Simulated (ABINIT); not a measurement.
Crystal: SnS.

```
Sn S
1.0
     2.07400   -5.74000    0.00000
     2.07400    5.74000    0.00000
     0.00000    0.00000    4.17700
Sn S
2 2
Cartesian
  2.0740 4.3624 3.1327
  2.0740 -4.3624 1.0442
  2.0740 1.7335 3.1327
  2.0740 -1.7335 1.0442
```

Measurements of this composition are mostly on another form, of space group No. 62.

Base run:

* Program: ABINIT 10.8.3 (patched build)
* Functional: BLYP
* Potentials or basis: JTH PAW PBE v2.0
* Cutoff: 707 eV
* k mesh: 7 × 7 × 7
* Occupations: fermi-dirac, width 0.05 eV
* Spin: no spin polarisation

Its results: band gap on the k mesh 0.97 eV, indirect (least direct gap 1.13 eV); pressure 2.6 GPa; largest force 0.346 eV/Å.

**Question.** The run is repeated on the same cell with these changes: functional from BLYP to PBEsol. What comes out?

**Answer.** Band gap on the k mesh 0.78 eV, indirect (least direct gap 0.91 eV); pressure -4.5 GPa; largest force 0.466 eV/Å.

PBEsol binds more tightly than BLYP, so the same cell stands under less pressure.

Caveats: the PAW data sets were made with another functional, which shifts forces and pressure a little; spin-orbit coupling is left out, which moves the levels of the heavy elements; an odd mesh through Γ misses points on the zone boundary, where band edges often lie; the cell was measured hot, at 905 K.

Wall-clock times with 4 atoms in the input: BLYP single point, 5 min; PBEsol single point, 5 min. They ran on one thread of Arm Neoverse V1. Launch command: `abinit run.abi > log 2>&1`. This isn't a like-for-like benchmark. The hosts were shared, so the times are rough.
